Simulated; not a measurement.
COS on the (100) surface of Zr, space group P6_3/mmc (No. 194) (top face towards +c; held atoms: 1, 2, 3, 4, 5, 6), one molecule per 32.6 Å². Starting structure (random tilt, lowest atom O over a top Zr site; the molecule's atoms stand last):

```yaml
crystal:
  lattice:
    - [6.37101, 0.00000, 0.00000]
    - [0.00000, 5.11009, 0.00000]
    - [0.00000, 0.00000, 26.65043]
  atoms:
    - { symbol: Zr, position: [0.50000, 0.75000, 0.30018] }
    - { symbol: Zr, position: [0.00000, 0.75000, 0.30018] }
    - { symbol: Zr, position: [0.75000, 0.25000, 0.33469] }
    - { symbol: Zr, position: [0.25000, 0.25000, 0.33469] }
    - { symbol: Zr, position: [0.75000, 0.75000, 0.40370] }
    - { symbol: Zr, position: [0.25000, 0.75000, 0.40370] }
    - { symbol: Zr, position: [0.00000, 0.25000, 0.43790] }
    - { symbol: Zr, position: [0.50000, 0.25000, 0.43790] }
    - { symbol: Zr, position: [0.00000, 0.75000, 0.50563] }
    - { symbol: Zr, position: [0.50000, 0.75000, 0.50563] }
    - { symbol: Zr, position: [0.25000, 0.25000, 0.53732] }
    - { symbol: Zr, position: [0.75000, 0.25000, 0.53732] }
    - { symbol: O, position: [0.25000, 0.25000, 0.64689] }
    - { symbol: C, position: [0.22868, 0.09987, 0.68297] }
    - { symbol: S, position: [0.20090, 0.90438, 0.72994] }
```

These are results of an electronic-structure code, DFT PBE+D3(BJ), scalar-relativistic, plane waves, PAW, not measurements. Cutoff 420 eV; k points 3×4×1 on the computed 15-atom cell (Γ-centred); Gaussian smearing, width 0.10 eV; no spin polarisation. A dipole correction removes the field between periodic images along c.

E_ads is per molecule, from the clean relaxed slab and the free relaxed molecule; negative means bound; no zero-point or thermal terms, forces under 0.04 eV/Å, and the free molecule is spin-polarised where open-shell. Heights count from the highest slab atom.

Q: How strongly does it adsorb?

A: -5.56 eV.

Q: Does the molecule survive, and how close does it come to the surface?

A: It splits into CO + S. Its lowest atom lies 0.13 Å over the highest slab atom; shortest contacts C–Zr 2.13 Å, C–Zr 2.18 Å, O–Zr 2.18 Å.

Q: How do the dipole along +c and the top face's work function change?

A: The dipole changes by -0.099 e·Å a cell, the work function by +0.57 eV.

Each end is the local minimum that its start leads to. The pieces were run without spin polarisation.

Cost: 7 runs of about 110 core-minutes in all, on Arm Neoverse V2 (shared hosts).